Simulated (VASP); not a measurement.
A run of VASP 6.6.1 is set up as follows.

The input INCAR:

```
PREC = Accurate
ENCUT = 520
EDIFF = 1E-6
ISMEAR = -1
SIGMA = 0.05
LREAL = False
LASPH = True
NELM = 100
ALGO = Normal
ISIF = 2
LWAVE = False
LCHARG = False
GGA = RE
NBANDS = 18
```

File KPOINTS:

```
regular mesh
0
Gamma
  6 6 6
```

POSCAR

```
Si2Ru
1.0
    0.0000000000      2.8412940000      2.8412940000
    2.8412940000      0.0000000000      2.8412940000
    2.8412940000      2.8412940000      0.0000000000
Si Ru
2 1
Direct
    0.2500000000      0.2500000000      0.2500000000
    0.7500000000      0.7500000000      0.7500000000
    0.0000000000      0.0000000000      0.0000000000
```

Potentials or basis: VASP PAW PBE potentials, release 64 (Si, Ru_pv).

Launch:

```console
$ cat potpaw_PBE.64/Si/POTCAR potpaw_PBE.64/Ru_pv/POTCAR > POTCAR
$ mpirun -np 1 vasp_std > vasp.out
```

Q: Estimate the band gap on the k mesh.

A: None (metal or under the smearing width).

Q: What does it give for the pressure?

A: 1.1 GPa.

Caveat: the PAW data sets were made with another functional, which shifts forces and pressure a little.

Run time: the revPBE single point behind this (3 atoms in its input) took 7.6 s (wall time) on one MPI rank of Intel Xeon 6975P-C (Granite Rapids). The host was shared with other jobs.
